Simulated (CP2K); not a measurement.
Set up this calculation in CP2K 2026.2, as the native input.

```
Task                                : single point
Functional                          : PBE
Potentials or basis                 : POTENTIAL_UZH Ge GTH-PBE-q4, S GTH-PBE-q6; TZVP-MOLOPT-PBE-GTH basis
Density cutoff                      : 6123 eV
k mesh                              : 3 × 7 × 6
Occupations                         : fermi-dirac, width 0.05 eV
Spin                                : no spin polarisation
SCF solver                          : diagonalisation with k points
Quickstep method                    : GPW
EPS_DEFAULT                         : 1.0E-10
EPS_SCF                             : 1.0E-6
MAX_SCF                             : 100
SCF_GUESS                           : ATOMIC
k points reduced by the point group : yes
Mesh centred on Gamma               : yes
CHOLESKY                            : OFF
EPS_EIGVAL                          : 1.0E-7
MIXING METHOD                       : BROYDEN_MIXING
MIXING ALPHA                        : 0.4
NBUFFER                             : 8
NGRIDS                              : 4
Basis sets                          : Ge TZVP-MOLOPT-PBE-GTH-q4, S TZVP-MOLOPT-PBE-GTH-q6
Potentials                          : Ge GTH-PBE-q4 of POTENTIAL_UZH, S GTH-PBE-q6 of POTENTIAL_UZH
ADDED_MOS                           : [22]
MPI ranks                           : 3
REL_CUTOFF (Ry)                     : 60 Ry
MIXING BETA (1/bohr)                : 1.5 1/bohr
CUTOFF of the grids                 : 450 Ry
```

The system is GeS.

```xyz
8
Lattice="10.4810 0.0000 0.0000 0.0000 3.6460 0.0000 0.0000 0.0000 4.2990" Properties=species:S:1:pos:R:3 pbc="T T T"
Ge    9.2073    2.7029    3.7119
Ge    6.5346    0.8739    1.5914
Ge    3.9278    2.7565    2.7256
Ge    1.3142    0.9568    0.5312
S     1.5944    2.7199    2.1641
S     3.6756    0.9043    4.3285
S     6.8332    2.6874   -0.0055
S     8.8502    0.8934    2.1532
```

The cell isn't the ideal one: atoms moved at random, drawn with an rms of 0.05 Å.

These files were run (other wordings do the same):

ges_scf.inp

```
&GLOBAL
  PROJECT ges_scf
  RUN_TYPE ENERGY_FORCE
  PRINT_LEVEL LOW
&END GLOBAL
&FORCE_EVAL
  METHOD QS
  STRESS_TENSOR ANALYTICAL
  &DFT
    BASIS_SET_FILE_NAME BASIS_MOLOPT_UZH
    POTENTIAL_FILE_NAME POTENTIAL_UZH
    &MGRID
      CUTOFF 450
      REL_CUTOFF 60
      NGRIDS 4
    &END MGRID
    &QS
      METHOD GPW
      EPS_DEFAULT 1.0E-10
    &END QS
    &KPOINTS
      SCHEME MONKHORST-PACK 3 7 6
      GAMMA_CENTERED T
      SYMMETRY T
      SYMMETRY_BACKEND SPGLIB
    &END KPOINTS
    &SCF
      SCF_GUESS ATOMIC
      EPS_SCF 1.0E-6
      MAX_SCF 100
      ADDED_MOS 22
      CHOLESKY OFF
      EPS_EIGVAL 1.0E-7
      &DIAGONALIZATION ON
        ALGORITHM STANDARD
      &END DIAGONALIZATION
      &MIXING ON
        METHOD BROYDEN_MIXING
        ALPHA 0.4
        BETA 1.5
        NBUFFER 8
      &END MIXING
      &SMEAR ON
        METHOD FERMI_DIRAC
        ELECTRONIC_TEMPERATURE [K] 580.226
      &END SMEAR
    &END SCF
    &XC
      &XC_FUNCTIONAL
        &GGA_X_PBE
        &END GGA_X_PBE
        &GGA_C_PBE
        &END GGA_C_PBE
      &END XC_FUNCTIONAL
    &END XC
    &PRINT
      &KPOINTS ON
      &END KPOINTS
      &MULLIKEN ON
      &END MULLIKEN
      &MO ON
        ENERGIES T
        OCCUPATION_NUMBERS T
        &EACH
          QS_SCF 0
        &END EACH
        ADD_LAST NUMERIC
      &END MO
      &LOWDIN ON
      &END LOWDIN
      &HIRSHFELD ON
        SHAPE_FUNCTION DENSITY
      &END HIRSHFELD
      &E_DENSITY_CUBE ON
        STRIDE 1
      &END E_DENSITY_CUBE
      &V_HARTREE_CUBE ON
        STRIDE 1
      &END V_HARTREE_CUBE
      &ELF_CUBE ON
        STRIDE 1
      &END ELF_CUBE
    &END PRINT
  &END DFT
  &SUBSYS
    &CELL
      ABC 10.4810000000 3.6460000000 4.2990000000
      ALPHA_BETA_GAMMA 90.0000000000 90.0000000000 90.0000000000
      PERIODIC XYZ
    &END CELL
    &COORD
      SCALED
      Ge  0.8784780000 0.7413340000 0.8634240000
      Ge  0.6234720000 0.2396890000 0.3701850000
      Ge  0.3747570000 0.7560280000 0.6339990000
      Ge  0.1253880000 0.2624370000 0.1235650000
      S   0.1521260000 0.7459920000 0.5034070000
      S   0.3506960000 0.2480310000 1.0068670000
      S   0.6519630000 0.7370810000 -0.0012830000
      S   0.8444080000 0.2450410000 0.5008590000
    &END COORD
    &KIND Ge
      BASIS_SET TZVP-MOLOPT-PBE-GTH-q4
      POTENTIAL GTH-PBE-q4
    &END KIND
    &KIND S
      BASIS_SET TZVP-MOLOPT-PBE-GTH-q6
      POTENTIAL GTH-PBE-q6
    &END KIND
    &PRINT
      &ATOMIC_COORDINATES ON
      &END ATOMIC_COORDINATES
      &CELL ON
      &END CELL
      &SYMMETRY ON
      &END SYMMETRY
    &END PRINT
  &END SUBSYS
  &PRINT
    &FORCES ON
    &END FORCES
    &STRESS_TENSOR ON
    &END STRESS_TENSOR
  &END PRINT
&END FORCE_EVAL
```

Potentials or basis: POTENTIAL_UZH Ge GTH-PBE-q4, S GTH-PBE-q6; TZVP-MOLOPT-PBE-GTH basis.

Launch:

```console
$ OMP_NUM_THREADS=1 mpirun -n 3 cp2k.psmp -i ges_scf.inp -o ges_scf.out
```

Results of the run:

The pressure is 3.7 GPa, the largest force is 0.674 eV/Å and the band gap on the k mesh is 1.18 eV, direct. The mulliken charges are Ge +0.41, +0.42; S -0.42, -0.41 e and the hirshfeld charges are Ge +0.14; S -0.14 e.

Caveat: Mulliken charges move with the basis; an odd mesh through Γ misses points on the zone boundary, where band edges often lie; the basis of atomic orbitals isn't converged, which shifts pressures, moduli and gaps.

Wall time 41 s on 3 MPI ranks on Arm Neoverse N1 (shared host).
